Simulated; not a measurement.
Band structure of LuN

```
CELL_PARAMETERS angstrom
0.00000 2.36198 2.36198
2.36198 0.00000 2.36198
2.36198 2.36198 0.00000
ATOMIC_POSITIONS crystal
Lu 0.00000 0.00000 0.00000
N 0.50000 0.50000 0.50000
```

Atom numbers follow the list: Lu1, N2.

The cell is the one relaxed in the Materials Project (mp-1102), not relaxed further here; entries there can be hypothetical.

Spin–orbit coupling is left out, though it moves levels of the heavy atoms by tenths of an eV or more.

These are results of DFT, PBEsol, all-electron LAPW, scalar-relativistic, not measurements.

The runs use a Γ-centred 12×12×12 k mesh, Fermi–Dirac smearing of 0.05 eV, basis error target 0.5 meV/atom, no spin polarisation.

Points in fractions of the reciprocal vectors of this cell: Γ (0, 0, 0), X (0.5, 0, 0.5), U (0.625, 0.25, 0.625), K (0.375, 0.375, 0.75), L (0.5, 0.5, 0.5), W (0.5, 0.25, 0.75). The path joins them by straight lines in the order Γ–X–U–K–Γ–L–W–X; legs that retrace an earlier one aren't tabulated. Energies are in eV from the Fermi level.

Task: List the levels at Γ between -20 and 3.5 eV.

Result: -14.01, -3.48 (×3), -3.27, -3.08 (×3), 0.13 (×3), 3.22 (×3).

Task: List the levels at K between -20 and 3.5 eV.

Result: -12.63, -3.59, -3.34, -3.18, -3.17, -3.13, -3.12, -3.12, -2.64, -2.35, -1.56, 2.49.

Task: List the levels at L between -20 and 3.5 eV.

Result: -11.81, -5.33, -3.20, -3.20 (×2), -3.10 (×2), -3.08 (×2), -2.78 (×2).

Task: What is the band gap?

Result: None at this level of theory (metallic, semimetallic, or a small gap that the functional closes).

Run time: the run behind this (2 atoms in its input) needed 29 s of wall time on one thread of Arm Neoverse V1. Launch command: `dft run input.yaml --threads 1 --pin off --max-ram 2048MiB --backend cpu --events-out ev --progress --plain --runs-dir out`. The host was shared, and the program was a development build.
